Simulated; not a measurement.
Free-standing chains of the atoms of NbC, named by their start (strip: triangular double chain, ladder: square double chain); atoms and period are relaxed, and energies count from relaxed bulk NbC (Fm-3m, 11.28 Å³/atom, gap on the mesh 0.00 eV).

Theory: DFT PBE, scalar-relativistic, plane waves, PAW.

Cutoff 420 eV; k points 1×1×16 on the computed 4-atom cell (Γ-centred); Gaussian smearing, width 0.05 eV; collinear spin from starting moments 1.5 0.5 0.5 1.5 μB.

Start (ladder chain):

```xyz
4
Lattice="11.1000 0.0000 0.0000 0.0000 9.3000 0.0000 0.0000 0.0000 4.0366" Properties=species:S:1:pos:R:3 pbc="T T T"
Nb    4.4904    4.6500    0.0000
C     4.4904    4.6500    2.0183
C     6.6096    4.6500    0.0000
Nb    6.6096    4.6500    2.0183
```

Task: Relax it.

Result: The free energy falls by 178 meV/atom.

* excess energy (eV per host atom): 2.215
* period (Å): 4.236
* gap on the mesh (eV): 0
* size of the moment (μB per cell): 0.00

Relaxed structure:
```
CELL_PARAMETERS angstrom
11.10000 0.00000 0.00000
0.00000 9.30000 0.00000
0.00000 0.00000 4.23639
ATOMIC_POSITIONS crystal
Nb 0.41455 0.50000 0.00000
C 0.41356 0.50000 0.50000
C 0.58644 0.50000 0.00000
Nb 0.58545 0.50000 0.50000
```

Each run keeps its start's symmetry and one magnetic start, so lower states can exist.

It took 2.2 min on 2 threads of Arm Neoverse V1 (shared host), peak memory 0.72 GiB.